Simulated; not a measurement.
## RbH

The computed numbers are results of PBE, scalar-relativistic (no spin polarisation) in a plane-wave PAW code at 420 eV, 10×10×10 k-mesh, Gaussian smearing of 0.05 eV; PAW files: the program's generated set soft_2.

```xyz
2
Lattice="0.0000 3.0245 3.0245 3.0245 0.0000 3.0245 3.0245 3.0245 0.0000" Properties=species:S:1:pos:R:3 pbc="T T T"
Rb    0.0000    0.0000    0.0000
H     3.0245    3.0245    3.0245
```

The chain of runs began from a cell as deposited in COD, expanded in volume.

The cell is relaxed to zero pressure at this level.

Path: Γ–X–U | K–Γ–L–W–X, with Γ = (0.000, 0.000, 0.000), X = (0.500, 0.000, 0.500), U = (0.625, 0.250, 0.625), K = (0.375, 0.375, 0.750), L = (0.500, 0.500, 0.500), W = (0.500, 0.250, 0.750) in reciprocal vectors of the calculation's cell.

Bands as a text map, energy in eV from the Fermi level (dashes), each leg drawn with the same width:
```
  2.86 |              ***                               
  2.57 |                 **                 *           
  2.29 |                            *      *            
  2.00 |                                  *             
  1.71 |                             *   *              
  1.43 |                              ***               
  1.14 |                                                
  0.86 |                                                
  0.57 |                                                
  0.29 |                                                
  0.00 |------------------------------------------------
 -0.29 |                                                
 -0.57 |                                                
 -0.86 |                                                
 -1.14 |                                                
 -1.43 |                              *****             
 -1.71 |                **           *     ******       
 -2.00 |         *******  *         *            *****  
 -2.29 |    *****          *                          **
 -2.57 |   *                *      *                    
 -2.86 |  *                       *                     
 -3.14 |**                   *****                      
 -3.43 |                                                
 -3.71 |                                                
 -4.00 |                                                
 -4.29 |                                                
 -4.57 |                                                
 -4.86 |                                                
        Γ      X      UK       Γ       L       W       X
```

Question: By these bands, is it a metal or an insulator, and if it has a gap, where are the band edges on this path?

Answer: An insulator with a gap of 2.92 eV on the path, the valence band topping at L and the conduction band bottoming at L; the smallest direct gap is 2.92 eV.

Formal charges Rb⁺, H⁻ balance and leave closed shells on every ion, so a band insulator is expected, and the gap is 2.92 eV.

Within 0.6 eV of the edges the projected states are 89 % H 1s at the top of the valence band and 94 % Rb 5s at the bottom of the conduction band. 

Kohn–Sham gaps of semilocal functionals lie under measured ones, often by a third or more.

Timing: the PBE single point behind this (2 atoms in its input) took 4.9 s of wall time on 2 threads of Intel Xeon 6975P-C (Granite Rapids), with a peak memory of 0.38 GiB. The command was `dft run input.yaml --threads 2 --pin off --max-ram 2662MiB --backend cpu --events-out ev --progress --plain --runs-dir out`. The host was shared, and the program was a development build.
